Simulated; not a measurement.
## BaO: convergence with xc grid

Crystal: BaO.

```
Ba O
1.0
     0.00000    2.75000    2.75000
     2.75000    0.00000    2.75000
     2.75000    2.75000    0.00000
Ba O
1 1
Direct
  0.00000 0.00000 0.00000
  0.50000 0.50000 0.50000
```

```yaml
Program: an electronic-structure code
Task: convergence study
Functional: PBEsol
Potentials_or_basis: built-in PAW
Cutoff: "420 eV (not typed: the program's choice for these potentials)"
k_mesh: 7 × 7 × 7
Occupations: fermi-dirac, width 0.1 eV
Spin: spin-orbit coupling, no magnetisation
```

These are the settings of the first run; the series varies xc grid, with any setting tied to it.

Hardware: 2 threads of Arm Neoverse V2, with other jobs on the host.

```csv
xc grid,"energy less the tightest run, at zero smearing (meV/atom)",SCF cycles,CPU time (s),peak memory (GiB)
1,0.00,9,3.6,0.4
2,0.00,9,3.7,0.41
3,0.00,9,4,0.42
4,0.00,9,4.5,0.44
5,0.00,9,5.3,0.49
```

Against the tightest run, the energy stays within 1 meV/atom from 1 on. The tightest run that finished is the yardstick and may itself not be fully converged.
